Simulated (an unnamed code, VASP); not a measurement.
**One calculation of SrTe, two programs**

Contents of INCAR:

```
SYSTEM = SrTe
PREC = Accurate ; ENCUT = 520
EDIFF = 1E-6 ; ISMEAR = 0
SIGMA = 0.03 ; LREAL = .False.
LASPH = .True. ; NELM = 100
ALGO = Fast ; ISIF = 2
LWAVE = .False. ; LCHARG = .True.
GGA = PS ; LELF = .True.
LVHAR = .True. ; NBANDS = 15
```

File KPOINTS:

```
regular mesh
0
Gamma
  8 8 8
  0 0 0
```

Contents of POSCAR:

```
SrTe
1.0
    3.9652785200      0.0000000000      0.0000000000
    0.0000000000      3.9652785200      0.0000000000
    0.0000000000      0.0000000000      4.2105534800
Sr Te
1 1
Direct
    0.0000000000      0.0000000000      0.0000000000
    0.5000000000      0.5000000000      0.5000000000
```

Input for the unnamed code:

```yaml
crystal:
  lattice:
    - [3.96527852, 0.0, 0.0]
    - [0.0, 3.96527852, 0.0]
    - [0.0, 0.0, 4.21055348]
  atoms:
    - { symbol: Sr, position: [0.0, 0.0, 0.0] }
    - { symbol: Te, position: [0.5, 0.5, 0.5] }
basis:
  ecutwfc: 420
kpoints:
  mp_grid: { grid: [8, 8, 8] }
hamiltonian:
  xc: pbesol
scf:
  occupations: { method: gaussian, width: 0.03 }
output:
  forces: true
  stress: true
  eigenvalues: true
```

Change from the starting cell: strain -0.030 along x and y, +0.030 along z, atoms carried along.

Alike in both runs: task single point; functional PBEsol; k mesh 8 × 8 × 8; occupations gaussian, width 0.03 eV; no spin polarisation.

|  | VASP | unnamed code |
| --- | --- | --- |
| version | VASP 6.6.1 | unnamed code |
| potentials or method | VASP PAW PBE potentials, release 64 (Sr_sv, Te) | scalar-relativistic, plane waves, PAW |
| plane-wave cutoff (eV) | 520 | 420 |
| valence electrons in the cell | 16 | 26 |

|  | VASP | unnamed code | unnamed code less VASP |
| --- | --- | --- | --- |
| gap on the k mesh at the Fermi level (eV) | 0.04 | 0.06 | +0.023 |
| least direct gap on the mesh (eV) | 0.04 | 0.06 | +0.023 |
| pressure (GPa) | -0.7 | -0.8 | -0.15 |
| largest component of the traceless stress (GPa) | 3.80 | 3.82 | +0.015 |

The two sets of potentials don't hold the same shells in valence.

Caveats: the PAW data sets were made with another functional, which shifts forces and pressure a little (VASP); spin-orbit coupling is left out, which moves the levels of the heavy elements. A k mesh can miss the band edges.
